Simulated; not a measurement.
## Calculated S-33 NMR of the central transition for Ga2S3

Cell: an entry of the Crystallography Open Database (COD) whose atoms were relaxed with PBE, the cell held.

Space group Cc (No. 9); a = 11.1070, b = 6.3950, c = 7.0210 Å, β = 121.17°.

| site | Wyckoff | site symmetry | x | y | z |
| --- | --- | --- | --- | --- | --- |
| Ga1 | 4a | 1 | 0.5415 | 0.9028 | 0.1242 |
| Ga3 | 4a | 1 | 0.2001 | 0.9322 | 0.1158 |
| S5 | 4a | 1 | 0.4923 | 0.5843 | 0.9804 |
| S7 | 4a | 1 | 0.3385 | 0.9012 | 0.5026 |
| S9 | 4a | 1 | 0.6770 | 0.0818 | 0.0098 |

One atom of each set is listed; the run and its k-mesh use a cell of 10 atoms with edges of 6.41, 6.41, 7.02 Å.

Computed with an electronic-structure code: DFT, PBE, plane waves and PAW, scalar-relativistic, 420 eV cutoff, Γ-centred 8×8×7 k-points, Fermi–Dirac smearing 0.02 eV.

S-33 has I = 3/2 and Q = -69.40 mb (Pyykkö 2018); at 23.5 T its Larmor frequency is ν₀ = 76.9 MHz. Only the quadrupole interaction is simulated: positions count from each site's isotropic chemical shift, and shift anisotropy, dipolar and J coupling are left out.

(1) What does the S-33 spectrum (static powder) show for each site?

Answers

(1) 

| site | first shell | C_Q (MHz) | η | P_Q (MHz) | δ_QIS (ppm) | breadth (kHz) |
| --- | --- | --- | --- | --- | --- | --- |
| S5 | 2 Ga at 2.21 Å, angle 105° | 25.9 | 0.49 | 26.9 | -3058 | 1632 |
| S7 | 3 Ga at 2.32–2.34 Å | 15.7 | 0.11 | 15.8 | -1050 | 459 |
| S9 | 3 Ga at 2.32–2.34 Å | 16.1 | 0.04 | 16.1 | -1091 | 452 |

δ_QIS = −(ν_Q²/30ν₀²)[I(I+1) − 3/4](1 + η²/3) × 10⁶ ppm with ν_Q = 3|C_Q|/[2I(2I−1)]; it falls as 1/B₀² in ppm, and the breadth as 1/B₀ in kHz.

At S7 and S9 V_zz stands upright on the plane through its three neighbours (within 2°) in each case. At S5 V_zz stands upright on the plane of its two bonds (within 1°).

With ν_Q/ν₀ up to 0.17, terms beyond second order are no longer negligible.

Run time: the run behind this (10 atoms in its input) needed 95 s of wall time on 4 threads of Intel Xeon Platinum 8488C (Sapphire Rapids). The command was `dft run input.yaml --threads 4 --pin off --max-ram 8192MiB --backend cpu --events-out ev --progress --plain --runs-dir out`. The host was shared, and the program was a development build.
